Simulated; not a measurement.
Input for the program (plane-wave DFT, PAW):

```yaml
crystal:
  lattice:
    - [7.5878855742, 0.0, 0.0]
    - [0.0, 6.2354893669, 0.0]
    - [0.0, 0.0, 24.7115677788]
  atoms:
    - { symbol: O, position: [0.2645437504, 0.8440212213, 0.5943359336] }
    - { symbol: S, position: [0.4563230261, 0.8508321556, 0.5910520632] }
    - { symbol: O, position: [0.5388623983, 0.6486795326, 0.5700080886] }
basis:
  ecutwfc: 420
kpoints:
  mp_grid: { grid: [2, 3, 1] }
hamiltonian:
  xc: pbe
  dispersion: d3bj
scf:
  occupations: { method: gaussian, width: 0.05 }
output:
  forces: true
  eigenvalues: true
  write_density: true
  volumetric_format: npy
efield:
  axis: 3
  dipole_correction: true
  ramp_width: 0.04
```

Command:
```bash
dft run input.yaml --threads 4 --pin off --max-ram 12288MiB --backend cpu --events-out ev --progress --plain --runs-dir out
```

Computed with DFT PBE+D3(BJ), scalar-relativistic, plane waves, PAW.

From the run's log, abridged:

```
Pseudopotentials: kind: paw
Pseudopotential: O, paw, valence charge 6, recommended cutoff 420 eV (normal)
Pseudopotential: S, paw, valence charge 6, recommended cutoff 420 eV (normal)
Functional definition: PBE
Crystal: 3 atoms, lattice volume = 1169.208 Å³
Basis set: ecut = 420 eV, 22927 PW (Γ), exchange–correlation on 108×90×360 points (8 copies of the dense FFT grid, shifted against one another)
Bands: 13, of which v1, the nominal top of the filled ones, is band 9 counted from 1 (8 counted from 0)
Symmetry: 1 space group operations
Space group: P1 (ITA 1), of the structure as read, at distance tolerance 1.1e-4 Å
k-points: 4 of 6 (time reversal used)
Initial density: superposition of atomic densities (neutral atoms: chi_scale 0, normalization atom), corrected by the library's trained network
Initial wavefunctions: pseudopotential atomic-orbital guess
Functional: x = pbe(κ = 0.804, μ = 0.21951497), c = pbe(β = 0.06672455)
SCF iter   1: F=—  HF=-2034.910092 eV  |F-HF|=—  |Δ(HF+E_count)|=         —  Δρ=2.42e-3  dr2=1.02e-1  ethr=1.77e-3  p=0.083 e·Å  D=1.29e-2 V/Å  ΔV_dip=-0.32 eV  dr2_dipole=1.32e-4  V_vac-E_F(+/−)=6.12/6.44 eV  ⟨swp⟩=9.5  Hψ=464  notcnv=0
efield: sawtooth ramp at fractional position 0.0622 (placed from the atoms, in the widest stretch of the axis that holds none; the zero of the levels goes with the place), width 0.0400; the density the first Hamiltonian is built on has a dipole p = 0.083 e·Å; the dipole correction subtracts the counter field D = 1.29e-2 V/Å, which shifts the + side's vacuum level by -0.32 eV against the − side's; the planar-averaged density in the ramp window peaks in size at 6.1e-7 e/Å³
SCF iter   2: F=—  HF=-2034.894798 eV  |F-HF|=—  |Δ(HF+E_count)|=   1.53e-2  Δρ=2.53e-3  dr2=6.47e-2  ethr=5.66e-4  p=0.103 e·Å  D=1.59e-2 V/Å  ΔV_dip=-0.39 eV  dr2_dipole=4.06e-5  V_vac-E_F(+/−)=6.07/6.47 eV  ⟨swp⟩=3.5  Hψ=149  notcnv=0
SCF iter   3: F=—  HF=-2034.882937 eV  |F-HF|=—  |Δ(HF+E_count)|=   1.19e-2  Δρ=7.41e-4  dr2=6.06e-3  ethr=3.60e-4  p=0.096 e·Å  D=1.49e-2 V/Å  ΔV_dip=-0.37 eV  dr2_dipole=2.10e-5  V_vac-E_F(+/−)=6.16/6.53 eV  ⟨swp⟩=2.0  Hψ=88  notcnv=0
SCF iter   4: F=—  HF=-2034.885886 eV  |F-HF|=—  |Δ(HF+E_count)|=   2.95e-3  Δρ=8.17e-4  dr2=8.41e-3  ethr=3.37e-5  p=0.103 e·Å  D=1.60e-2 V/Å  ΔV_dip=-0.40 eV  dr2_dipole=5.94e-6  V_vac-E_F(+/−)=6.17/6.57 eV  ⟨swp⟩=3.0  Hψ=99  notcnv=0
SCF iter   5: F=—  HF=-2034.885372 eV  |F-HF|=—  |Δ(HF+E_count)|=   5.15e-4  Δρ=1.02e-4  dr2=1.03e-4  ethr=3.37e-5  p=0.104 e·Å  D=1.60e-2 V/Å  ΔV_dip=-0.40 eV  dr2_dipole=2.02e-7  V_vac-E_F(+/−)=6.19/6.58 eV  ⟨swp⟩=3.5  Hψ=90  notcnv=0
SCF iter   6: F=—  HF=-2034.885532 eV  |F-HF|=—  |Δ(HF+E_count)|=   1.60e-4  Δρ=2.35e-5  dr2=6.72e-6  ethr=5.75e-7  p=0.103 e·Å  D=1.59e-2 V/Å  ΔV_dip=-0.39 eV  dr2_dipole=7.05e-8  V_vac-E_F(+/−)=6.19/6.59 eV  ⟨swp⟩=3.0  Hψ=119  notcnv=0
SCF iter   7: F=—  HF=-2034.885410 eV  |F-HF|=—  |Δ(HF+E_count)|=   1.22e-4  Δρ=7.17e-6  dr2=5.52e-7  ethr=3.73e-8  p=0.103 e·Å  D=1.60e-2 V/Å  ΔV_dip=-0.40 eV  dr2_dipole=8.20e-10  V_vac-E_F(+/−)=6.19/6.59 eV  ⟨swp⟩=2.5  Hψ=75  notcnv=0
SCF iter   8: F=-2034.885411 eV  HF=-2034.885411 eV  |F-HF|=5.22e-9  |Δ(HF+E_count)|=   1.18e-6  Δρ=2.15e-6  dr2=5.20e-8  ethr=5.56e-10  p=0.103 e·Å  D=1.60e-2 V/Å  ΔV_dip=-0.40 eV  dr2_dipole=1.99e-10  V_vac-E_F(+/−)=6.19/6.59 eV  ⟨swp⟩=15.2  Hψ=362  notcnv=0
SCF 1 converged in 8 iterations: F = -2034.885411 eV  dr2 = 5.20e-8
SCF converged after 8 iterations
Free energy (F): -2034.885411 eV
Harris-Foulkes:  -2034.885411 eV  (|F-HF|=5.22e-9)
Internal energy: -2034.885411 eV  (E = F + TS)
E sigma→0 (E₀):  -2034.885411 eV
Fermi energy:    -6.061361 eV
Dipole field:    D = 0.016014 V/Å  (p = 0.103473 e·Å, saw-weighted, corrected)
Work function:   Φ+ = 6.1941 eV   Φ− = 6.5898 eV
Levels:          The Fermi level and band energies are counted from a zero that moves with the ramp; work functions are not
--- Per-component energies (eV) ---
  E_band       = -256.856720
  E_kinetic    = 453.597246
  E_local      = -4221.191937  (includes V_loc(G=0)·N_el)
  E_nonlocal   = 124.747855
  E_hartree    = 1866.476496
  E_xc         = -241.183540
  E_vxc        = -270.941558  (∫ρ·V_xc dr)
  E_paw        = -915.885978  (= ΣΔE_a)
  E_vpaw       = -76.011329  (= ΣTr[D̂ρ^β])
  E_aug_tail   = 0.004726  (compensation charges beyond the density's cutoff)
  E_efield     = 0.000829  (sawtooth field / dipole correction)
  E_vefield    = -0.019428  (∫n·V_field dr)
  E_ewald      = 898.593359
  E_disp       = -0.044465  (pairwise vdW)
  E_smearing   =  0.000000  (= −TS)
--- Forces (eV/Å), atoms counted from 1 ---
  atom   1  O      0.17767099     0.47147059     0.18280412
  atom   2  S      0.30842164    -2.50984239    -1.00893261
  atom   3  O     -0.48614929     2.03839092     0.82597698
--- Band table (eV) ---
  k-point 0: bands = ["-28.0207", "-25.4809", "-15.7341", "-11.6629", "-11.6124", "-11.4556", "-8.7085", "-8.0026", "-7.7664", "-4.3798", "-0.5241", "0.0817", "0.3203"]
  k-point 1: bands = ["-28.0206", "-25.4809", "-15.7379", "-11.6638", "-11.6097", "-11.4554", "-8.7080", "-8.0014", "-7.7421", "-4.3735", "-0.4444", "0.1628", "0.4769"]
  k-point 2: bands = ["-28.0207", "-25.4809", "-15.7342", "-11.6627", "-11.6129", "-11.4533", "-8.7092", "-8.0027", "-7.7681", "-4.3810", "-0.3238", "-0.0578", "0.3658"]
  k-point 3: bands = ["-28.0206", "-25.4810", "-15.7380", "-11.6636", "-11.6100", "-11.4534", "-8.7087", "-8.0012", "-7.7442", "-4.3745", "-0.3388", "-0.0486", "0.7526"]
```

Self-consistency was reached.

The run took 2.7 s on 4 threads of Intel(R) Xeon(R) Platinum 8488C (Sapphire Rapids), with other jobs on the host, peak memory 1 GiB.